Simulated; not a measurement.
Structure: CsAu (Pm-3m) from a database structure, at its r2SCAN minimum. Space group Pm-3m (No. 221), cubic; conventional cell a = 4.277 Å, 39.11 Å³ an atom. Cs is surrounded by 8 Au at 3.70 Å; Au is surrounded by 8 Cs at 3.70 Å.

```yaml
crystal:
  lattice:
    - [4.27667, 0.00000, 0.00000]
    - [0.00000, 4.27667, 0.00000]
    - [0.00000, 0.00000, 4.27667]
  atoms:
    - { symbol: Cs, position: [0.00000, 0.00000, 0.00000] }
    - { symbol: Au, position: [0.50000, 0.50000, 0.50000] }
```

3 runs of a PAW code on this cell differ in the functional (and in the settings that go with it). Levels are in eV from each run's valence top; v1 is the last filled band, c1 the first empty one.

Run A, mean stress 0.0 GPa (compression positive):

| point | v2 | v1 | c1 | c2 |
| --- | --- | --- | --- | --- |
| Γ | -2.17 | -2.17 | 4.36 | 4.36 |
| X | -2.14 | -0.91 | 1.32 | 4.35 |
| M | -1.95 | -1.15 | 3.84 | 3.84 |
| R | -1.94 | 0.00 | 1.88 | 1.88 |

Run B, mean stress +0.9 GPa (compression positive):

| point | v2 | v1 | c1 | c2 |
| --- | --- | --- | --- | --- |
| Γ | -3.25 | -3.25 | 5.06 | 5.06 |
| X | -3.22 | -1.22 | 1.78 | 5.06 |
| M | -3.01 | -1.54 | 4.48 | 4.48 |
| R | -3.00 | 0.00 | 2.44 | 2.44 |

Run C, mean stress +5.0 GPa (compression positive):

| point | v2 | v1 | c1 | c2 |
| --- | --- | --- | --- | --- |
| Γ | -6.82 | -5.07 | 8.39 | 8.39 |
| X | -6.76 | -2.04 | 4.56 | 8.44 |
| M | -6.56 | -2.45 | 7.62 | 7.62 |
| R | -6.56 | 0.00 | 5.23 | 5.23 |

Q: Match the runs to r2SCAN, PBE0, Hartree-Fock.

A: A is r2SCAN, B is PBE0, C is Hartree-Fock. In order of the gap: r2SCAN 1.32, PBE0 1.78, Hartree-Fock 4.56 eV. The stress vanishes for r2SCAN, which relaxed the cell.

The values are computed, spin-unpolarised, and not measurements.

No spin-orbit coupling is included; it can move band edges with weight on the heavy atoms by tenths of an eV.

The program warns that its thresholds are loose for a hybrid's stress.

The meshes of the hybrids are coarse, so their gaps aren't converged to the digits shown.

Cost: 6 timed runs behind this (inputs of 2 atoms) took 3.1 to 76 s of wall time each (median 11 s), on 2 threads of Arm Neoverse N1. Among them: PBE band structure, 3.1 s; r2SCAN single point, 4.8 s; PBE relaxation, 5.5 s; r2SCAN relaxation, 17 s; PBE0 single point, 67 s. Launch command: `dft run input.yaml --threads 2 --pin off --max-ram 2211MiB --backend cpu --events-out ev --progress --plain --runs-dir out`. The times give a sense of scale, and aren't a controlled comparison. The hosts were shared with other jobs. The program was a development build.
